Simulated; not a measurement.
Runs of the program on NbRu. It takes space group P4/mmm (No. 123, tetragonal). Conventional cell: a = 3.000 Å, b = 3.000 Å, c = 3.380 Å, α = 90.00°, β = 90.00°, γ = 90.00°. Around Ru (site symmetry 4/mmm) lie 8 Nb at 2.71 Å and 4 Ru at 3.00 Å. Nb (site symmetry 4/mmm) is surrounded by 8 Ru at 2.71 Å and 4 Nb at 3.00 Å.

```csv
task,level,potentials or basis,cutoff (eV),basis error allowed,pressure (GPa),V0 of scaled cells (Å³/atom),B0 (GPa)
equation of state,LDA,"all-electron LAPW, scalar-relativistic",-,0.001 eV/atom,-,15.19,266
equation of state,r2SCAN,"all-electron LAPW, scalar-relativistic",-,0.001 eV/atom,-,(a),247
band structure,LDA,"all-electron LAPW, scalar-relativistic",256,0.001 eV/atom,(b),-,-
band structure,PBEsol,"all-electron LAPW, scalar-relativistic",256,0.001 eV/atom,4.6,-,-
equation of state,PBEsol,"all-electron LAPW, scalar-relativistic",-,0.001 eV/atom,-,15.48,254
band structure,PBEsol,"all-electron LAPW, inner shells corrected to Dirac's equation",256,0.001 eV/atom,4.6,-,-
band structure,r2SCAN,"all-electron LAPW, scalar-relativistic",256,0.001 eV/atom,9.8,-,-
equation of state,PBEsol,"all-electron LAPW, scalar-relativistic",-,0.0005 eV/atom,-,15.48,254
```

Alike in all rows: no spin polarisation; cell as given; k mesh 9 × 9 × 8; smearing fermi-dirac 0.05 eV.

Q: Fill in the values left out.

A: (a) 15.78; (b) -0.4.

Caveats: the cell was scaled at fixed shape and fractional positions, which overstates the stiffness of a crystal with free parameters, most of all of layers and chains (some runs).

Not every run made on this cell is shown here.

Wall times with 2 atoms in the input: PBEsol band structure (2 runs), 28 s each; r2SCAN band structure, 33 s; LDA band structure, 64 s; PBEsol equation of state (2 runs), 2.6 to 3.3 min each; LDA equation of state, 3.2 min; r2SCAN equation of state, 4.2 min. They ran on one thread of various AMD EPYC, Arm Neoverse and Intel Xeon processors. The times give a sense of scale, and aren't a controlled comparison. The hosts were shared, and the program was a development build.
